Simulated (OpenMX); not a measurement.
Crystal: YS.

```
CELL_PARAMETERS angstrom
0.00000 2.74365 2.74365
2.74365 0.00000 2.74365
2.74365 2.74365 0.00000
ATOMIC_POSITIONS crystal
Y 0.50000 0.50000 0.50000
S 0.00000 0.00000 0.00000
```

- Program: OpenMX 3.8.5
- Task: single point
- Functional: PBE
- Potentials or basis: OpenMX 2013 PBE set, Y8.0-s3p2d2, S7.0-s2p2d1f1, grid cutoff 400 Ry
- k mesh: 9 × 9 × 9
- Occupations: fermi-dirac, width 0.05 eV
- Spin: no spin polarisation

On this cell: pressure 3.6 GPa; largest force zero by symmetry; band gap on the k mesh none (metal or under the smearing width).

The same run follows on a disturbed copy (atoms moved at random, drawn with an rms of 0.05 Å):

```
Y S
1.0
     0.00000    2.74365    2.74365
     2.74365    0.00000    2.74365
     2.74365    2.74365    0.00000
Y S
1 1
Cartesian
  2.7196 2.7114 2.7405
  0.0395 -0.0153 0.0007
```

Q: What does the disturbed cell give?

A: The energy (extrapolated to zero smearing) moves by +8.3 meV/atom; pressure 3.7 GPa; largest force 0.509 eV/Å; band gap on the k mesh none (metal or under the smearing width).

Forces on the atoms (eV/Å):
```
Y    0.491  0.129  0.028
S   -0.491 -0.129 -0.028
```

Caveats: the basis of atomic orbitals isn't converged, which shifts pressures, moduli and gaps.

Run times: of two timed runs behind this (PBE single point; inputs of 2 atoms), the shorter took 81 s of wall time and the longer 88 s, on one thread of Arm Neoverse V2. Launch command: `openmx YS.dat -nt 1 > YS.std`. The hosts were shared with other jobs, which can slow a run.
